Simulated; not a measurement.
## Se: Te on the Se sites

These are results of DFT PBE+D3(BJ), scalar-relativistic, plane waves, PAW, not measurements. (420 eV cutoff, 8×6×6 k-mesh, Gaussian smearing of 0.10 eV, no spin polarisation)

Starting point, cell and atoms relaxed:

```yaml
crystal:
  lattice:
    - [-2.03407, 3.52312, 0.00000]
    - [0.00000, 0.00000, 5.12773]
    - [6.10222, 3.52312, 0.00000]
  atoms:
    - { symbol: Se, position: [0.87633, 0.33333, 0.12367] }
    - { symbol: Se, position: [0.37633, 0.33333, 0.62367] }
    - { symbol: Se, position: [0.74735, 0.66667, 0.50000] }
    - { symbol: Se, position: [0.24735, 0.66667, 0.00000] }
    - { symbol: Se, position: [0.37633, 0.00000, 0.37633] }
    - { symbol: Se, position: [0.87633, 0.00000, 0.87633] }
```

Te takes some of the 6 Se sites (atoms counted from 1 in the order above); cell and atoms are relaxed within the symmetry of each ordered start. The mixing energy is per mixed site over the two end members in this structure and cell, which needn't be the stable phases, so a gain doesn't show that the mixture is stable. These are small ordered cells, not random alloys. Gaps are Kohn–Sham gaps, read on the k-mesh where the zone wasn't searched.

Spin-orbit coupling is left out, which matters for the bands and energies of heavy elements.

Q: Give the relaxed cell with Te on sites 2 3 5.

A:
```yaml
crystal:
  lattice:
    - [-2.12051, 3.67283, 0.00000]
    - [-0.00492, -0.00284, 5.51288]
    - [6.24018, 3.60277, -0.00743]
  atoms:
    - { symbol: Se, position: [0.85374, 0.34084, 0.12052] }
    - { symbol: Te, position: [0.38449, 0.32463, 0.65572] }
    - { symbol: Te, position: [0.81863, 0.66667, 0.50000] }
    - { symbol: Se, position: [0.20491, 0.66667, 0.00000] }
    - { symbol: Te, position: [0.38449, 0.00870, 0.34428] }
    - { symbol: Se, position: [0.85374, 0.99250, 0.87948] }
```
Mixing energy 23.6 meV/site, space group P2 (3).

Cost: 3 runs of about 8.9 core-minutes in all, on Intel Xeon 6975P-C (Granite Rapids) (shared hosts).